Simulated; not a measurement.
YbNi2:

```
CELL_PARAMETERS angstrom
0.00000 3.54950 3.54950
3.54950 0.00000 3.54950
3.54950 3.54950 0.00000
ATOMIC_POSITIONS crystal
Yb 0.75000 0.75000 0.75000
Yb 0.50000 0.50000 0.50000
Ni 0.12500 0.62500 0.12500
Ni 0.12500 0.12500 0.62500
Ni 0.62500 0.12500 0.12500
Ni 0.12500 0.12500 0.12500
```

Base run:

```yaml
Program: an electronic-structure code
Functional: r2SCAN
Potentials_or_basis: built-in PAW
Cutoff: "500 eV (not typed: the program's choice for these potentials)"
k_mesh: 7 × 7 × 7
Occupations: fermi-dirac, width 0.05 eV
Spin: collinear spin, ferromagnetic start
Starting_moments: "[1.0, 1.0, 1.0, 1.0, 1.0, 1.0] μB"
```

Its results: band gap on the k mesh none (metal or under the smearing width); pressure -2.3 GPa; net moment 1.26 μB per cell; site moments Yb +0.21; Ni +0.26 μB.

**Question.** The run is repeated on the same cell with these changes: functional from r2SCAN to PBE; cutoff from 500 eV (not typed: the program's choice for these potentials) to 420 eV (not typed: the program's choice for these potentials); occupations from fermi-dirac, width 0.05 eV to gaussian, width 0.015 eV. What comes out?

**Answer.** Band gap on the k mesh none (metal or under the smearing width); pressure 2.0 GPa; net moment 0.97 μB per cell; site moments Yb +0.11; Ni +0.21 μB.

Caveats: spin-orbit coupling is left out, which moves the levels of the heavy elements; without U or exact exchange the f levels are misplaced, which can close gaps and shift moments and volumes; the magnetic or orbital state may not be the lowest (some runs); the PAW data sets come from PBE, with cores solved anew for the run's functional, which leaves a small shift of forces and pressure (some runs).

Wall time of the runs with 6 atoms in the input: PBE single point, 54 s; r2SCAN band structure, 4.8 min. They ran on 2 threads of Intel Xeon at 2.5 GHz (Skylake/Cascade Lake). Launch command: `dft run input.yaml --threads 2 --pin off --max-ram 5632MiB --backend cpu --events-out ev --progress --plain --runs-dir out`. This isn't a like-for-like benchmark. The hosts were shared with other jobs. The program was a development build.
